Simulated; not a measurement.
# SiRu (Pm-3m): a series of runs

The runs below take SiRu through single point, equation of state, with LDA.

All numbers are computed with an electronic-structure code; they aren't measurements. Logs are shortened: lines on timing, memory, paths and dates and some standing lists are left out, and cuts for length are marked.

## Step 1: The structure

The structure is cubic, space group Pm-3m (No. 221). The conventional cell has a = 2.916 Å, b = 2.916 Å, c = 2.916 Å, α = 90.00°, β = 90.00°, γ = 90.00°. Ru (site symmetry m-3m) has 8 Si at 2.53 Å as nearest neighbours. Si (site symmetry m-3m) is surrounded by 8 Ru at 2.53 Å.

The cell comes from a database or a generator and needn't be the stable form of this composition.

## Step 2: Single point, LDA, 11.66 Å³/atom (volume scaled by 0.94)

File input.yaml:

```yaml
crystal:
  lattice:
    - [2.8565946303, 0.0, 0.0]
    - [0.0, 2.8565946303, 0.0]
    - [0.0, 0.0, 2.8565946303]
  atoms:
    - { symbol: Ru, position: [0.0, 0.0, 0.0] }
    - { symbol: Si, position: [0.5, 0.5, 0.5] }
kpoints:
  mp_grid: { grid: [9, 9, 9] }
scf:
  occupations: { method: fermi_dirac, width: 0.05 }
hamiltonian:
  xc: lda
  pseudopotentials: { kind: all_electron, lapw: { basis_error: 0.001 } }
output:
  forces: true
  stress: true
  eigenvalues: true
```

Potentials or basis: all-electron LAPW, scalar-relativistic.

Started as:

```
$ dft run input.yaml --threads 1 --pin off --max-ram 3072MiB --backend cpu --events-out ev --progress --plain --runs-dir out
```

Standard output:

```text
Warning: RAYON_NUM_THREADS=1 ignored (pool sized by the plan → 1); use --threads N
LAPW: plane waves up to 8.308 Å⁻¹, error target 1.0e-3 eV per atom; small_component_spin mean_spin; Si in spheres of 1.109 Å, 12 of its electrons in bands, Dirac shells []; Ru in spheres of 1.365 Å, 26 of its electrons in bands, Dirac shells [] (how accurate: hamiltonian.pseudopotentials.lapw.basis_error, Limitations)
Engine: dft, x86_64-unknown-linux-gnu
Pseudopotentials: kind: all_electron
Pseudopotential: Ru, LAPW, valence charge 26, lapw/all_electron/scalar/gaussian/Ru, Koelling and Harmon's equation, gaussian nucleus
Pseudopotential: Si, LAPW, valence charge 12, lapw/all_electron/scalar/gaussian/Si, Koelling and Harmon's equation, gaussian nucleus
Functional definition: SPW92
  exchange = slater_x
  correlation = pw_c
Crystal: 2 atoms, lattice volume = 23.310 Å³
Basis set: ecut = 263.00528060440115 eV, 251 PW (Γ), exchange–correlation at level 2
Bands: 23, of which v1, the nominal top of the filled ones, is band 19 counted from 1 (18 counted from 0)
Symmetry: 48 space group operations
Space group: Pm-3m (ITA 221), of the structure as read, at distance tolerance 2.9e-5 Å
k-points: 35 of 729
Non-local potential: Ru, projectors of the file, none
Non-local potential: Si, projectors of the file, none
Initial density: superposition of atomic densities (chi_scale 0.1, normalization cell, long waves kept (reshape's long-wave potential 0.00 eV rms))
Initial wavefunctions: plane waves of lowest kinetic energy (no species holds an atomic orbital)
Functional: x = slater, c = lda
iter 1 solved again at ethr=8.33e-4 eV; its pass at ethr=1.00e-1 eV (dr2=3.17e-1 eV) is discarded
SCF iter   1: F=—  HF=-131042.137622 eV  |F-HF|=—  |Δ(HF+E_count)|=         —  Δρ=4.03e-2  dr2=3.18e-1  ethr=8.33e-4  ⟨swp⟩=2.4  Hψ=5323  notcnv=0
preconditioner: auto → none  [insulator: Δε(μ)=0.184 eV  Ē_g=9.579 eV  σ=0.050 eV  W_gap=0.56  n_scr=6 (ndim 8)  ℏωp=26.6 eV  f_vac=0.000  D(μ)=0.41/eV (n_scr^D=0)  ε∞_Penn≈8.7]
SCF iter   2: F=—  HF=-131042.048671 eV  |F-HF|=—  |Δ(HF+E_count)|=   8.90e-2  Δρ=4.88e-2  dr2=8.67e-1  ethr=8.33e-4  ⟨swp⟩=3.0  Hψ=2658  notcnv=0
iter 3 solved again at ethr=2.28e-5 eV; its pass at ethr=8.33e-4 eV (dr2=8.65e-3 eV) is discarded
SCF iter   3: F=—  HF=-131041.500520 eV  |F-HF|=—  |Δ(HF+E_count)|=   5.48e-1  Δρ=9.40e-3  dr2=8.61e-3  ethr=2.28e-5  ⟨swp⟩=2.1  Hψ=3960  notcnv=0
SCF iter   4: F=—  HF=-131041.480360 eV  |F-HF|=—  |Δ(HF+E_count)|=         —  Δρ=1.44e-3  dr2=5.34e-4  ethr=2.27e-5  ⟨swp⟩=2.0  Hψ=2360  notcnv=0
the basis was enlarged: its passes take 692.4 KiB over the memory plan, 1 of 1 planned eigensolver slots
SCF iter   5: F=—  HF=-131041.479965 eV  |F-HF|=—  |Δ(HF+E_count)|=   3.96e-4  Δρ=3.91e-4  dr2=3.27e-5  ethr=1.41e-6  ⟨swp⟩=2.0  Hψ=2277  notcnv=0
SCF iter   6: F=—  HF=-131041.479949 eV  |F-HF|=—  |Δ(HF+E_count)|=   1.63e-5  Δρ=5.19e-5  dr2=2.53e-7  ethr=8.60e-8  ⟨swp⟩=2.0  Hψ=2276  notcnv=0
SCF iter   7: F=-131041.479948 eV  HF=-131041.479948 eV  |F-HF|=3.67e-8  |Δ(HF+E_count)|=   1.43e-7  Δρ=9.00e-6  dr2=1.91e-8  ethr=6.66e-10  ⟨swp⟩=2.4  Hψ=2331  notcnv=0
SCF 1 converged in 7 iterations: F = -131041.479948 eV  dr2 = 1.91e-8
SCF converged after 7 iterations
Free energy (F): -131041.479948 eV
Harris-Foulkes:  -131041.479948 eV  (|F-HF|=3.67e-8)
Internal energy: -131041.476342 eV  (E = F + TS)
E sigma→0 (E₀):  -131041.478145 eV
Entropy (-TS):   -0.003606 eV (-1.803 meV/atom)
Fermi energy:    23.295305 eV
--- Per-component energies (eV) ---
  E_band       = -3089.723997
  E_kinetic    = 135936.792824
  E_xc         = -4065.492074
  E_electrostatic = -262912.777092  (all electrons and nuclei)
  E_smearing   = -0.003606  (= −TS)
  E_closure    = 0.000000  (closes the sum)
  E_atoms      = -131023.434741  (free atoms, spherical and without spin; not in F)
  Σ components = -131041.479948   (vs F -131041.479948, Δ=0.00e0)
  Basis errors (estimates in eV, not in F): energy 2.9e-4 per atom: plane waves 2.5e-4 (1.3e-4 summed), levels above the bands 6.0e-64, relativity 3.7e-9, radial functions 3.8e-5, core shells 5.8e-7; eigenvalues (radial functions only) 2.0e-6; not estimated: angular momenta, meshes, grids; target (lapw.basis_error) 1.0e-3; muffin-tin radii Si 1.109 Å, Ru 1.365 Å
--- Forces (eV/Å), atoms counted from 1 ---
  atom   1  Ru    -0.00000000     0.00000000     0.00000000
  atom   2  Si    -0.00000000    -0.00000000    -0.00000000
  max |Σ_I F_I| component: 4.93e-32 eV/Å
--- Stress (GPa, compression-positive) ---
       12.573534       0.000000       0.000000
        0.000000      12.573534       0.000000
        0.000000       0.000000      12.573534
  P = ⅓ Tr σ = 12.5735 GPa (125.735 kbar)
--- Band table (eV; the first three rows and the last of 35) ---
  k-point 0: bands = ["-246.5452", "-246.5452", "-246.5011", "-246.5011", "-246.5011", "-110.6511", "-67.5040", "-67.5040", "-67.5040", "-49.6434", "-19.6321", "-19.6321", "-19.6321", "9.5209", "17.5588", "17.5588", "22.2451", "22.2451", "22.2451", "25.9740", "25.9740", "25.9740", "32.9309"]
  k-point 1: bands = ["-246.5452", "-246.5452", "-246.5011", "-246.5011", "-246.5011", "-110.6510", "-67.5043", "-67.5039", "-67.5039", "-49.6398", "-19.6750", "-19.6283", "-19.6283", "9.7764", "17.5915", "17.6647", "21.7328", "21.7328", "22.2875", "25.1801", "26.6609", "26.6609", "32.2620"]
  k-point 2: bands = ["-246.5452", "-246.5452", "-246.5011", "-246.5011", "-246.5011", "-110.6510", "-67.5050", "-67.5039", "-67.5039", "-49.6307", "-19.7825", "-19.6188", "-19.6188", "10.5148", "17.3951", "17.9512", "20.8190", "20.8190", "22.3971", "24.0817", "28.1185", "28.1185", "30.8296"]
  k-point 34: bands = ["-246.5452", "-246.5452", "-246.5011", "-246.5011", "-246.5011", "-110.6505", "-67.5060", "-67.5059", "-67.5059", "-49.5571", "-19.8896", "-19.8884", "-19.8884", "15.2799", "15.7182", "15.7182", "20.7599", "23.4493", "23.4493", "24.9060", "26.5594", "26.5594", "30.4468"]
```

Run time: 19 s. Hardware: 1 thread of Intel Xeon at 2.50GHz (Skylake/Cascade Lake), shared host; peak memory 0.29 GiB.

Results:

- Free energy: -131041.4799 eV
- Pressure: 12.6 GPa
- Band gap on the k mesh: none (metal or under the smearing width)

## Step 3: Single point, LDA, 11.90 Å³/atom (volume scaled by 0.96)

Edit input.yaml of step 2 so:

```diff
@@ -2,5 +2,5 @@
   lattice:
-    - [2.8565946303, 0.0, 0.0]
-    - [0.0, 2.8565946303, 0.0]
-    - [0.0, 0.0, 2.8565946303]
+    - [2.8767121567, 0.0, 0.0]
+    - [0.0, 2.8767121567, 0.0]
+    - [0.0, 0.0, 2.8767121567]
   atoms:
```

Potentials or basis: all-electron LAPW, scalar-relativistic.

Started as:

```
$ dft run input.yaml --threads 1 --pin off --max-ram 3072MiB --backend cpu --events-out ev --progress --plain --runs-dir out
```

Wall time 17 s (1 thread of Intel Xeon at 2.50GHz (Skylake/Cascade Lake), shared host); peak memory 0.3 GiB.

It converged, with:

```
Free energy            : -131041.5080 eV
Pressure               : 5.7 GPa
Band gap on the k mesh : none (metal or under the smearing width)
```

## Step 4: Single point, LDA, 12.15 Å³/atom (volume scaled by 0.98)

Edit input.yaml of step 3 so:

```diff
@@ -2,5 +2,5 @@
   lattice:
-    - [2.8767121567, 0.0, 0.0]
-    - [0.0, 2.8767121567, 0.0]
-    - [0.0, 0.0, 2.8767121567]
+    - [2.8965521778, 0.0, 0.0]
+    - [0.0, 2.8965521778, 0.0]
+    - [0.0, 0.0, 2.8965521778]
   atoms:
```

Started as:

```
$ dft run input.yaml --threads 1 --pin off --max-ram 3072MiB --backend cpu --events-out ev --progress --plain --runs-dir out
```

Wall time 17 s (1 thread of Intel Xeon at 2.50GHz (Skylake/Cascade Lake), shared host); peak memory 0.3 GiB.

The run converged. Its results:

```yaml
Free_energy: -131041.5157 eV
Pressure: -0.6 GPa
Band_gap_on_the_k_mesh: none (metal or under the smearing width)
```

## Step 5: Single point, LDA, 12.40 Å³/atom

Edit input.yaml of step 4 so:

```diff
@@ -2,5 +2,5 @@
   lattice:
-    - [2.8965521778, 0.0, 0.0]
-    - [0.0, 2.8965521778, 0.0]
-    - [0.0, 0.0, 2.8965521778]
+    - [2.91612407, 0.0, 0.0]
+    - [0.0, 2.91612407, 0.0]
+    - [0.0, 0.0, 2.91612407]
   atoms:
```

Started as:

```
$ dft run input.yaml --threads 1 --pin off --max-ram 3072MiB --backend cpu --events-out ev --progress --plain --runs-dir out
```

Run time: 17 s. Hardware: 1 thread of Intel Xeon at 2.50GHz (Skylake/Cascade Lake), shared host; peak memory 0.3 GiB.

It converged, with:

* Free energy: -131041.5051 eV
* Pressure: -6.1 GPa
* Band gap on the k mesh: none (metal or under the smearing width)

## Step 6: Single point, LDA, 12.65 Å³/atom (volume scaled by 1.02)

Edit input.yaml of step 5 so:

```diff
@@ -2,5 +2,5 @@
   lattice:
-    - [2.91612407, 0.0, 0.0]
-    - [0.0, 2.91612407, 0.0]
-    - [0.0, 0.0, 2.91612407]
+    - [2.9354367128, 0.0, 0.0]
+    - [0.0, 2.9354367128, 0.0]
+    - [0.0, 0.0, 2.9354367128]
   atoms:
```

Potentials or basis: all-electron LAPW, scalar-relativistic.

Started as:

```
$ dft run input.yaml --threads 1 --pin off --max-ram 3072MiB --backend cpu --events-out ev --progress --plain --runs-dir out
```

Run time: 17 s. Hardware: 1 thread of Intel Xeon at 2.50GHz (Skylake/Cascade Lake), shared host; peak memory 0.3 GiB.

The run converged. Its results:

| Property | Result |
| --- | --- |
| Free energy | -131041.4783 eV |
| Pressure | -11.1 GPa |
| Band gap on the k mesh | none (metal or under the smearing width) |

## Step 7: Single point, LDA, 12.89 Å³/atom (volume scaled by 1.04)

Edit input.yaml of step 6 so:

```diff
@@ -2,5 +2,5 @@
   lattice:
-    - [2.9354367128, 0.0, 0.0]
-    - [0.0, 2.9354367128, 0.0]
-    - [0.0, 0.0, 2.9354367128]
+    - [2.9544985242, 0.0, 0.0]
+    - [0.0, 2.9544985242, 0.0]
+    - [0.0, 0.0, 2.9544985242]
   atoms:
```

Started as:

```
$ dft run input.yaml --threads 1 --pin off --max-ram 3072MiB --backend cpu --events-out ev --progress --plain --runs-dir out
```

It took 18 s on 1 thread of Intel Xeon at 2.50GHz (Skylake/Cascade Lake), shared host; peak memory 0.3 GiB.

Results (log left out):

```yaml
Free_energy: -131041.4369 eV
Pressure: -15.5 GPa
Band_gap_on_the_k_mesh: none (metal or under the smearing width)
```

## Step 8: Single point, LDA, 13.14 Å³/atom (volume scaled by 1.06)

Edit input.yaml of step 7 so:

```diff
@@ -2,5 +2,5 @@
   lattice:
-    - [2.9544985242, 0.0, 0.0]
-    - [0.0, 2.9544985242, 0.0]
-    - [0.0, 0.0, 2.9544985242]
+    - [2.9733174935, 0.0, 0.0]
+    - [0.0, 2.9733174935, 0.0]
+    - [0.0, 0.0, 2.9733174935]
   atoms:
```

Started as:

```
$ dft run input.yaml --threads 1 --pin off --max-ram 3072MiB --backend cpu --events-out ev --progress --plain --runs-dir out
```

Wall time 19 s (1 thread of Intel Xeon at 2.50GHz (Skylake/Cascade Lake), shared host); peak memory 0.3 GiB.

Results (log left out):

| Quantity | Value |
| --- | --- |
| Free energy | -131041.3825 eV |
| Pressure | -19.5 GPa |
| Band gap on the k mesh | none (metal or under the smearing width) |

## Step 9: Equation of state, LDA

Potentials or basis: all-electron LAPW, scalar-relativistic.

No new run: the results of the series are fitted here.

Results:

```
Equilibrium volume                      : 12.13 Å³/atom
Bulk modulus                            : 291 GPa
Pressure derivative of the bulk modulus : 4.5
```

Energy against volume, from the lowest point:
```csv
volume (Å³/atom),energy (meV/atom)
11.655,17.86
11.903,3.85
12.151,0.00
12.399,5.27
12.647,18.70
12.895,39.40
13.143,66.58
```
